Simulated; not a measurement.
NbPO5, one structure, two calculations

Cell: a structure deposited in the COD (the cell was measured well above room temperature), its atoms then relaxed with PBE in this cell.

Space group P4/nmm:1 (No. 129); a = 6.4043, c = 4.1217 Å.

```
site  Wyckoff  site symmetry       x       y       z
  Nb       2c            4mm  0.5000  0.0000  0.7877
   P       2b           -4m2  0.5000  0.5000  0.5000
  O5       2c            4mm  0.5000  0.0000  0.2162
  O7       8i            .m.  0.0000  0.1941  0.2815
```

One atom of each set is listed.

First run. Method: Kohn–Sham DFT, PBE, plane waves and PAW, scalar-relativistic, 420 eV cutoff, Γ-centred 4×4×6 k-points, Fermi–Dirac smearing 0.02 eV.

| site | V_zz (10²¹ V/m²) | η |
| --- | --- | --- |
| Nb | 1.15 | 0.00 |
| P | 0.96 | 0.00 |
| O5 | -0.34 | 0.00 |
| O7 | 9.90 | 0.00 |

Second run. The same atoms and settings, except that the gradients are read without the response of the frozen cores to their surroundings (frozen_core: stored), which the first run includes.

Problem. Given the first result, estimate the second.

Solution. 

```json
{"site": "Nb", "V_zz": "1.52", "η": "0.00", "change of V_zz": "+0.37"}
{"site": "P", "V_zz": "0.89", "η": "0.00", "change of V_zz": "-0.07"}
{"site": "O5", "V_zz": "-0.27", "η": "0.00", "change of V_zz": "+0.07"}
{"site": "O7", "V_zz": "10.22", "η": "0.00", "change of V_zz": "+0.32"}
```

The largest change of V_zz is on Nb, from 1.15 to 1.52. In per cent, |V_zz| changes by +32 on Nb, -7 on P, +3 on O (all sites that start above 0.5).

At this cell the principal stresses reach 6 GPa in size with PBE, which can matter for small gradients. Without spin–orbit coupling (the program notes it for Nb) the gradients can shift by some per cent, and by up to a factor of two, as the program warns.

Of two timed runs behind this (inputs of 14 atoms), the shorter took 15 s of wall time and the longer 48 s, on one thread of AMD EPYC 7R13 (Zen 3). Launch command: `dft run input.yaml --threads 1 --pin off --max-ram 2560MiB --backend cpu --events-out ev --progress --plain --runs-dir out`. The hosts were shared, so the times are rough. The program was a development build.
